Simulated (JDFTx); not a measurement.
# TiSi (Cmmm) in JDFTx: convergence with smearing width

Aim: find how far smearing width must go before the results for TiSi settle, at PBE. This setting moves, with any that are tied to it; all else stays.

Everything below comes from runs of JDFTx 1.7.0 (patched build). Logs are shortened: lines on timing, memory, paths and dates and some standing lists are left out, and cuts for length are marked. The log counts tension as positive stress, the text compression.

### Step 1. The structure

Symmetry: Cmmm, No. 65, orthorhombic system. Conventional cell: a = 3.632 Å, b = 4.235 Å, c = 3.804 Å, α = 90.00°, β = 90.00°, γ = 90.00°. Around Ti (site symmetry mmm) lie 8 Si at 2.63 to 2.85 Å and 4 Ti at 2.79 Å. Si (site symmetry mmm) is surrounded by 8 Ti at 2.63 to 2.85 Å and 4 Si at 2.79 Å.

The cell comes from a database or a generator and needn't be the stable form of this composition.

### Step 2. With smearing width 0.3 eV

File TiSi.in:

```
lattice \
    3.4320790136     3.4320790136     0.0000000000 \
   -4.0017293949     4.0017293949     0.0000000000 \
    0.0000000000     0.0000000000     7.1883934562
coords-type Lattice
ion Ti     0.5000000000     0.5000000000     0.0000000000 1
ion Si     0.0000000000     0.0000000000     0.5000000000 1

ion-species pseudo/Ti.upf
ion-species pseudo/Si.upf
elec-cutoff 40 320
elec-ex-corr gga-PBE
kpoint-folding 8 8 6
elec-smearing Fermi 0.011024797
elec-n-bands 14
electronic-SCF nIterations 100 energyDiffThreshold 1e-09
electronic-minimize nIterations 30 energyDiffThreshold 1e-7
forces-output-coords Cartesian

dump-name run.$VAR
dump End Ecomponents EigStats BandEigs Kpoints Forces Stress
```

Potentials or basis: SG15-PBE-1.2 with smoothed tails.

Run with:

```console
> jdftx -c 1 -i TiSi.in -o TiSi.out
```

Wall time 97 s (1 thread of Intel Xeon Platinum 8488C (Sapphire Rapids), shared host); peak memory 0.17 GiB.

Results:

* Free energy: -1678.4473 eV
* Pressure: 1.5 GPa
* Band gap on the k mesh: none (metal or under the smearing width)

### Step 3. With smearing width 0.2 eV

TiSi.in, as its differences from that of step 2:

```diff
@@ -13,3 +13,3 @@
 kpoint-folding 8 8 6
-elec-smearing Fermi 0.011024797
+elec-smearing Fermi 0.0073498644
 elec-n-bands 14
```

Potentials or basis: SG15-PBE-1.2 with smoothed tails.

Run with:

```console
> jdftx -c 1 -i TiSi.in -o TiSi.out
```

It took 96 s on 1 thread of Intel Xeon Platinum 8488C (Sapphire Rapids), shared host; peak memory 0.17 GiB.

What came out:

```
Free energy            : -1678.3321 eV
Pressure               : 0.8 GPa
Band gap on the k mesh : none (metal or under the smearing width)
```

### Step 4. With smearing width 0.15 eV

TiSi.in, as its differences from that of step 3:

```diff
@@ -13,3 +13,3 @@
 kpoint-folding 8 8 6
-elec-smearing Fermi 0.0073498644
+elec-smearing Fermi 0.0055123983
 elec-n-bands 14
```

Run with:

```console
> jdftx -c 1 -i TiSi.in -o TiSi.out
```

It took 94 s on 1 thread of Intel Xeon Platinum 8488C (Sapphire Rapids), shared host; peak memory 0.16 GiB.

What came out:

| Property | Result |
| --- | --- |
| Free energy | -1678.2932 eV |
| Pressure | 0.6 GPa |
| Band gap on the k mesh | none (metal or under the smearing width) |

### Step 5. With smearing width 0.1 eV

TiSi.in, as its differences from that of step 4:

```diff
@@ -13,3 +13,3 @@
 kpoint-folding 8 8 6
-elec-smearing Fermi 0.0055123983
+elec-smearing Fermi 0.0036749322
 elec-n-bands 14
```

Run with:

```console
> jdftx -c 1 -i TiSi.in -o TiSi.out
```

Run time: 95 s. Hardware: 1 thread of Intel Xeon Platinum 8488C (Sapphire Rapids), shared host; peak memory 0.17 GiB.

What came out:

* Free energy: -1678.2656 eV
* Pressure: 0.5 GPa
* Band gap on the k mesh: none (metal or under the smearing width)

### Step 6. With smearing width 0.05 eV

TiSi.in, as its differences from that of step 5:

```diff
@@ -13,3 +13,3 @@
 kpoint-folding 8 8 6
-elec-smearing Fermi 0.0036749322
+elec-smearing Fermi 0.0018374661
 elec-n-bands 14
```

Potentials or basis: SG15-PBE-1.2 with smoothed tails.

Run with:

```console
> jdftx -c 1 -i TiSi.in -o TiSi.out
```

Wall time 92 s (1 thread of Intel Xeon Platinum 8488C (Sapphire Rapids), shared host); peak memory 0.17 GiB.

It converged, with:

```yaml
Free_energy: -1678.2489 eV
Pressure: 0.4 GPa
Band_gap_on_the_k_mesh: none (metal or under the smearing width)
```

### Step 7. With smearing width 0.025 eV

TiSi.in, as its differences from that of step 6:

```diff
@@ -13,3 +13,3 @@
 kpoint-folding 8 8 6
-elec-smearing Fermi 0.0018374661
+elec-smearing Fermi 0.00091873305
 elec-n-bands 14
```

Run with:

```console
> jdftx -c 1 -i TiSi.in -o TiSi.out
```

Wall time 96 s (1 thread of Intel Xeon Platinum 8488C (Sapphire Rapids), shared host); peak memory 0.17 GiB.

It converged, with:

```yaml
Free_energy: -1678.2445 eV
Pressure: 0.4 GPa
Band_gap_on_the_k_mesh: none (metal or under the smearing width)
```

### Step 8. With smearing width 0.01 eV

TiSi.in, as its differences from that of step 7:

```diff
@@ -13,3 +13,3 @@
 kpoint-folding 8 8 6
-elec-smearing Fermi 0.00091873305
+elec-smearing Fermi 0.00036749322
 elec-n-bands 14
```

Potentials or basis: SG15-PBE-1.2 with smoothed tails.

Run with:

```console
> jdftx -c 1 -i TiSi.in -o TiSi.out
```

The log of the run:

```text
*************** JDFTx 1.7.0 (patched build) ***************

Input parsed successfully to the following command list (including defaults):
[... the input with its defaults ...]

---------- Setting up symmetries ----------

Found 8 point-group symmetries of the bravais lattice
Found 8 space-group symmetries with basis
Applied RMS atom displacement 0 bohrs to make symmetries exact.

---------- Initializing the Grid ----------
R =
[      3.43208      3.43208            0  ]
[     -4.00173      4.00173            0  ]
[            0            0      7.18839  ]
unit cell volume = 197.454
G =
[   0.915361  -0.785059          0  ]
[   0.915361   0.785059         -0  ]
[         -0          0   0.874074  ]
Minimum fftbox size, Smin = [  44  44  60  ]
Chosen fftbox size, S = [  48  48  60  ]

---------- Initializing tighter grid for wavefunction operations ----------
R =
[      3.43208      3.43208            0  ]
[     -4.00173      4.00173            0  ]
[            0            0      7.18839  ]
unit cell volume = 197.454
G =
[   0.915361  -0.785059          0  ]
[   0.915361   0.785059         -0  ]
[         -0          0   0.874074  ]
Minimum fftbox size, Smin = [  32  32  44  ]
Chosen fftbox size, S = [  32  32  48  ]

---------- Exchange Correlation functional ----------
Initalized PBE GGA exchange.
Initalized PBE GGA correlation.

---------- Setting up pseudopotentials ----------
Width of ionic core gaussian charges (only for fluid interactions / plotting) set to 0

[... 40 lines left out ...]
	FillingsUpdate:  mu: -0.556906333  nElectrons: 16.000000
SCF: Cycle:  1   F: -49.440789425945859   dF: +3.026e+00   |Residual|: 2.907e+00   |deigs|: 7.728e-01
	FillingsUpdate:  mu: +0.652369894  nElectrons: 16.000000
SCF: Cycle:  2   F: -58.072553307013742   dF: -8.632e+00   |Residual|: 1.731e+00   |deigs|: 1.477e+00
	FillingsUpdate:  mu: +0.560918059  nElectrons: 16.000000
SCF: Cycle:  3   F: -61.280240512752229   dF: -3.208e+00   |Residual|: 5.457e-01   |deigs|: 3.937e-01
	FillingsUpdate:  mu: +0.542517687  nElectrons: 16.000000
SCF: Cycle:  4   F: -61.517193779182051   dF: -2.370e-01   |Residual|: 4.157e-01   |deigs|: 4.385e-02
	FillingsUpdate:  mu: +0.514270448  nElectrons: 16.000000
SCF: Cycle:  5   F: -61.627882698496499   dF: -1.107e-01   |Residual|: 3.161e-01   |deigs|: 4.753e-02
	FillingsUpdate:  mu: +0.534064923  nElectrons: 16.000000
SCF: Cycle:  6   F: -61.471359794756758   dF: +1.565e-01   |Residual|: 2.971e-01   |deigs|: 4.105e-02
	FillingsUpdate:  mu: +0.487190009  nElectrons: 16.000000
SCF: Cycle:  7   F: -61.658671462908366   dF: -1.873e-01   |Residual|: 2.077e-01   |deigs|: 8.151e-02
[... 11 lines left out ...]
SCF: Cycle: 13   F: -61.674292788003775   dF: -8.969e-06   |Residual|: 1.282e-03   |deigs|: 4.973e-04
	FillingsUpdate:  mu: +0.494589274  nElectrons: 16.000000
SCF: Cycle: 14   F: -61.674292792366955   dF: -4.363e-09   |Residual|: 4.522e-04   |deigs|: 2.310e-04
	FillingsUpdate:  mu: +0.494651729  nElectrons: 16.000000
SCF: Cycle: 15   F: -61.674293180350183   dF: -3.880e-07   |Residual|: 4.814e-05   |deigs|: 1.307e-04
	FillingsUpdate:  mu: +0.494657449  nElectrons: 16.000000
SCF: Cycle: 16   F: -61.674293185973994   dF: -5.624e-09   |Residual|: 2.648e-05   |deigs|: 2.148e-05
	FillingsUpdate:  mu: +0.494654509  nElectrons: 16.000000
SCF: Cycle: 17   F: -61.674293189812587   dF: -3.839e-09   |Residual|: 8.382e-06   |deigs|: 3.743e-05
	FillingsUpdate:  mu: +0.494653025  nElectrons: 16.000000
SCF: Cycle: 18   F: -61.674293190826333   dF: -1.014e-09   |Residual|: 2.221e-06   |deigs|: 6.257e-05
	FillingsUpdate:  mu: +0.494653016  nElectrons: 16.000000
SCF: Cycle: 19   F: -61.674293191169490   dF: -3.432e-10   |Residual|: 1.199e-06   |deigs|: 8.267e-05
	FillingsUpdate:  mu: +0.494653222  nElectrons: 16.000000
SCF: Cycle: 20   F: -61.674293191323358   dF: -1.539e-10   |Residual|: 1.146e-06   |deigs|: 1.522e-04
SCF: Converged (|Delta E|<1.000000e-09 for 2 iters).

Setting wave functions to eigenvectors of Hamiltonian

# Stress tensor in Cartesian coordinates [Eh/a0^3]:
[ -4.99071e-05            0            0  ]
[            0  4.56748e-05            0  ]
[            0            0 -3.39362e-05  ]

# Ionic positions in lattice coordinates:
ion Ti   0.500000000000000   0.500000000000000   0.000000000000000 1
ion Si   0.000000000000000   0.000000000000000   0.500000000000000 1

# Forces in Cartesian coordinates:
force Ti   0.000000000000000   0.000000000000000   0.000000000000000 1
force Si   0.000000000000000   0.000000000000000   0.000000000000000 1

# Energy components:
   Eewald =      -45.0376708455829231
       EH =       14.5077590253146820
     Eloc =      -41.6475168583466058
      Enl =       -4.6835496168241137
      Exc =       -8.4514384242993756
       KE =       23.6381481981211934
-------------------------------------
     Etot =      -61.6742685216171438
       TS =        0.0000246697062173
-------------------------------------
        F =      -61.6742931913233576

IonicMinimize: Iter:   0  F: -61.674293191323358  |grad|_K:  0.000e+00
IonicMinimize: Converged (|grad|_K<1.000000e-04).

Dumping 'run.eigStats' ...
	eMin: -1.590310 at state 0 ( [ +0.000000 +0.000000 +0.000000 ] spin 0 )
	HOMO: +0.494487 at state 51 ( [ +0.250000 +0.250000 +0.500000 ] spin 0 )
	mu  : +0.494653
	LUMO: +0.495126 at state 58 ( [ +0.250000 +0.500000 +0.333333 ] spin 0 )
	eMax: +0.887711 at state 47 ( [ +0.125000 -0.125000 +0.500000 ] spin 0 )
	HOMO-LUMO gap: +0.000638
	Optical gap  : +0.010282 at state 78 ( [ +0.375000 -0.375000 +0.333333 ] spin 0 )
Done!
```

Run time: 95 s. Hardware: 1 thread of Intel Xeon Platinum 8488C (Sapphire Rapids), shared host; peak memory 0.17 GiB.

What came out:

```
Free energy            : -1678.2430 eV
Pressure               : 0.4 GPa
Band gap on the k mesh : none (metal or under the smearing width)
```

### Step 9. Result

```tsv
smearing width	energy less the tightest run, at zero smearing (meV/atom)	pressure (GPa)	SCF cycles	CPU time (s)	peak memory (GiB)
0.3 eV	3.38	1.50	21	97	0.17
0.2 eV	0.22	0.80	21	96	0.17
0.15 eV	-0.43	0.59	21	94	0.16
0.1 eV	-0.42	0.45	21	95	0.17
0.05 eV	-0.31	0.39	21	92	0.17
0.025 eV	-0.12	0.38	22	96	0.17
0.01 eV	0.00	0.37	21	95	0.17
```

Against the tightest run, the energy stays within 1 meV/atom from 0.2 eV on; the pressure stays within 0.1 GPa from 0.1 eV on. Narrower smearing needs a denser k mesh, so at a fixed mesh the narrowest width isn't the most accurate. The tightest run that finished is the yardstick and may itself not be fully converged.
